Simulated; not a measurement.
## BN: As on a N site

The calculation used an electronic-structure code, DFT PBE+D3(BJ), scalar-relativistic, plane waves, PAW. Settings: 420 eV cutoff, 2×2×2 k-mesh, shifted by half a step, Gaussian smearing of 0.01 eV, collinear spin in charge +1, -1 alone.

Host crystal, relaxed:

```cif
data_structure
_symmetry_space_group_name_H-M 'P 1'
_symmetry_Int_Tables_number 1
_cell_length_a 3.9820
_cell_length_b 2.5052
_cell_length_c 3.5671
_cell_angle_alpha 79.867
_cell_angle_beta 38.267
_cell_angle_gamma 61.866
_cell_volume 18.16
loop_
_atom_site_label
_atom_site_type_symbol
_atom_site_fract_x
_atom_site_fract_y
_atom_site_fract_z
_atom_site_occupancy
B1 B 0.00011 0.00011 0.99989 1
N1 N 0.66659 0.66659 0.33341 1
```

Supercell of 48 atoms, rows in host cell vectors: 0 2 -2; 2 0 0; 2 -4 -2. Atoms relax at the host's cell, keeping the symmetry that the supercell leaves at the site. The cell is small, so energies carry finite-size errors of tenths of an eV. The host's Kohn–Sham gap is 3.54 eV. Atoms are taken from and returned to the elements' standard states. Charged cells are corrected for image charges with the computed static dielectric tensor (mean 5.4) and aligned with the host's potential at far atoms (alignment terms reach 0.62 eV; the program doubts the alignment in some charges, where it is up to 0.62 eV). No band-filling term is added, and the Fermi level counts from the host's valence band top.

Starting moments were lost in some runs.

Defect: As on a N site at (0.667, 0.667, 0.333) of the host cell.

What is the formation energy of the neutral defect?

8.65 eV.

Does the neutral defect carry a moment, and how do its surroundings relax?

The neutral run had no spin polarisation, so a moment wasn't tested. The nearest neighbours before are 3 B at 1.45 Å; after relaxation the atoms near the site are 3 B at 1.76 Å; the largest move is 0.73 Å.

Charges +1, 0, -1 were computed. Which is stable where in the gap?

Among the charges computed the stable one is +1 at the valence band top, changing to 0 at 0.10 eV. In charge -1 the extra carrier would gain by moving to a band edge of the host, so it isn't bound in the gap. In charge +1, -1 the cell has partly filled bands: a level of the defect may be part filled, the carrier may sit in the host's bands, or levels may cross between the k points, so transitions that involve it are doubtful. Levels between neighbouring charges: (+1/0) 0.10 eV, (0/-1) 4.17 eV.

Wall times, where recorded: PBE+D3(BJ) single point (48 atoms), 12 s on 4 threads of Arm Neoverse V1; PBE+D3(BJ) cell relaxation (2 atoms), 92 s on one thread of Intel Xeon Platinum 8259CL (Skylake/Cascade Lake); PBE+D3(BJ) relaxation (3 runs, 48 atoms), 87 s to 2.4 min each on 4 threads of Arm Neoverse V1. Launch command of the longest: `dft run input.yaml --threads 4 --pin off --max-ram 6144MiB --backend cpu --events-out ev --progress --plain --runs-dir out`. Each time covers all that its run computed. The machines were shared, so the times are rough. The program was a development build.
